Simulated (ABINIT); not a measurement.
Runs of ABINIT 10.8.3 (patched build) on SnAs. Symmetry: Fm-3m, No. 225, cubic system. The conventional cell has a = 5.681 Å, b = 5.681 Å, c = 5.681 Å, α = 90.00°, β = 90.00°, γ = 90.00°. Sn (site symmetry m-3m) has 6 As at 2.84 Å as nearest neighbours. Around As (site symmetry m-3m) lie 6 Sn at 2.84 Å. 

```tsv
task	level	potentials or basis	cell	k mesh	cutoff (eV)	bands in the sums	broadening (eV)	scissor shift (eV)	tensor components	cell freedom (optcell)	gap on the mesh (eV)	pressure (GPa)
optical spectrum	PBEsol	PseudoDojo NC SR PBEsol v0.4 stringent	as given	6 × 6 × 6, with 4 shifts	1306	30	0.05	0	[11]	-	-	0.4
single point	PBEsol	PseudoDojo NC SR PBEsol v0.4.1 standard	cell relaxed	6 × 6 × 6	1143	-	-	-	-	-	none	0.0
relaxation of cell and atoms	PBEsol	PseudoDojo NC SR PBEsol v0.4.1 standard	relaxed	6 × 6 × 6	1143	-	-	-	-	2	none	0.0
single point	LDA	PseudoDojo NC SR LDA v0.4.1 standard	as given	6 × 6 × 6	1088	-	-	-	-	-	none	(a)
optical spectrum	LDA	PseudoDojo NC SR LDA v0.4.1 standard	as given	6 × 6 × 6, with 4 shifts	1088	22	0.2	0	[11]	-	-	-0.5
single point	PBEsol	PseudoDojo NC SR PBEsol v0.4 stringent	as given	6 × 6 × 6	1306	-	-	-	-	-	none	0.1
positron lifetime	PBEsol	JTH PAW PBE v2.0	as given	6 × 6 × 6	435	-	-	-	-	-	none	-
```

Alike in all rows: no spin polarisation; smearing fermi-dirac 0.05 eV.

Task: Estimate the missing entries.

Result: (a) -0.7.

Caveats: the intraband (Drude) term is left out (some runs); spectra need much finer meshes, so this one isn't converged (some runs); independent-particle spectra lack excitons (some runs); the PAW basis is incomplete for the positron (some runs); the PAW data sets were made with another functional, which shifts forces and pressure a little (some runs).

A k mesh can miss the band edges, and the runs leave out spin-orbit coupling on As, Sn.

A gap of «none» marks a metal or a gap under the smearing width.

The runs don't all hold the same shells in valence.

Time and hardware: 7 timed runs behind this (inputs of 2 atoms) needed 14 s to 7.3 min of wall time each (median 70 s), on 1 to 4 threads or MPI ranks of various AMD EPYC, Arm Neoverse and Intel Xeon processors. Among them: LDA single point, 21 s on one thread; PBEsol single point (2 runs), 19 to 74 s each on 1 to 4 threads or MPI ranks; PBEsol cell relaxation, 70 s on 4 MPI ranks. This isn't a like-for-like benchmark. The hosts were shared, so the times are rough.
